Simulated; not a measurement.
YSi2Ir2: a prediction, then the measurements

These are results of DFT PBEsol, scalar-relativistic, plane waves, PAW, not measurements.

Settings: cutoff 420 eV, Γ-centred mesh 12×12×12 on the computed 5-atom cell, Gaussian smearing of 0.10 eV; no spin polarisation.

Relaxed structure, symmetry kept:

```xyz
5
Lattice="-2.0187 2.0187 4.9545 2.0187 -2.0187 4.9545 2.0187 2.0187 -4.9545" Properties=species:S:1:pos:R:3 pbc="T T T"
Y     0.0000    0.0000    0.0000
Si    0.0000    0.0000    3.7529
Si    0.0000    0.0000    6.1561
Ir    0.0000    2.0187    2.4772
Ir    2.0187    0.0000    2.4772
```

* Space group: I4/mmm (No. 139)
* Volume per atom: 16.15 Å³
* Formation energy from the elements' standard states (uncorrected): -1.128 eV/atom
* Kohn–Sham band gap: none (metal)
* Density of states at the Fermi level: 2.09 states/eV per cell
* Löwdin character within 0.5 eV of the Fermi level: Ir 5d 34 %, Y 4d 32 %, Si 3p 20 %, unprojected 7 %
* Bulk modulus: 189 GPa
* Its pressure derivative: 4.8
* Bader charges (e): Y (1 in the cell) 1.67, Si (2 in the cell) 0.70, Ir (2 in the cell) -1.53

Spin-orbit coupling is left out, which matters for the bands of heavy elements.

**Measured values to compare with.**

From “Superconductivity in the YIr2Si2 and LaIr2Si2 Polymorphs”, 2012, arxiv:1205.6667, for a powder of YSi2Ir2 at 300 K: lattice constant a 4.0483 ± 0.0002 Å.

Measured lattice constant a of YSi2Ir2: 4.0483 Å (300 K; powder; the paper above). This calculation gives 4.037 Å (-0.3 %). The calculation is for 0 K without zero-point motion.

Cost: 9 runs of about 15 core-minutes in all, on Arm Neoverse V2 (shared hosts).